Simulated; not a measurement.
**Compressing Ti2Sn: a fit and a missing row**

Ti2Sn, P6_3/mmc, a = 4.730 Å, c = 5.618 Å. The structure is a COD entry; whether it is the stable form wasn't checked. The program: r2SCAN, PAW, 500 eV, Γ-centred 12×12×6 mesh on 6 atoms, Gaussian smearing 0.10 eV; no spin polarisation. Shape and atoms are relaxed at each volume; pressure is positive in compression.

| V (Å³/atom) | P (GPa) |
| --- | --- |
| 15.967 | ? |
| 16.511 | 14.09 |
| 17.055 | 8.64 |
| 17.600 | 3.99 |
| 18.144 | 0.00 |
| 18.688 | -3.40 |
| 19.233 | -6.31 |
| 19.958 | -9.54 |

**Question.** Take V0 = 18.144 Å³/atom, fit the third-order Birch–Murnaghan form to the other rows, and predict the missing pressure.

**Answer.** With the Eulerian strain f = ½[(V0/V)^(2/3) − 1] and y = P/[3f(1 + 2f)^(5/2)], the form is the line y = B0 + 1.5 B0 (B0′ − 4) f. Rows (f, y): 0.03245, 123.7; 0.02106, 123.4; 0.01025, 123.3; -0.00975, 122.1; -0.01906, 121.6; -0.03078, 121.1. Means f = 0.0006950, y = 122.53; Σ(Δf)² = 0.003004, ΣΔfΔy = 0.1301; the slope is their ratio. y = 122.5 + 43.30 f GPa, so B0 = 122.5 GPa and B0′ = 4 + 2 × (43.30)/(3 × 122.5) = 4.24. At V = 15.967, f = 0.04447, y = 124.43 and P = 20.54 GPa. The run gave 20.47 GPa, so the fit is 0.07 GPa too high, a small miss on the scale of the series.

Wall time of the runs with 6 atoms in the input, where recorded: r2SCAN fixed-volume relaxation (7 runs), 98 s to 2.9 min each; r2SCAN cell relaxation, 4.6 min. They ran on one thread of Arm Neoverse V2. The times give a sense of scale, and aren't a controlled comparison. The hosts were shared, and the program was a development build.
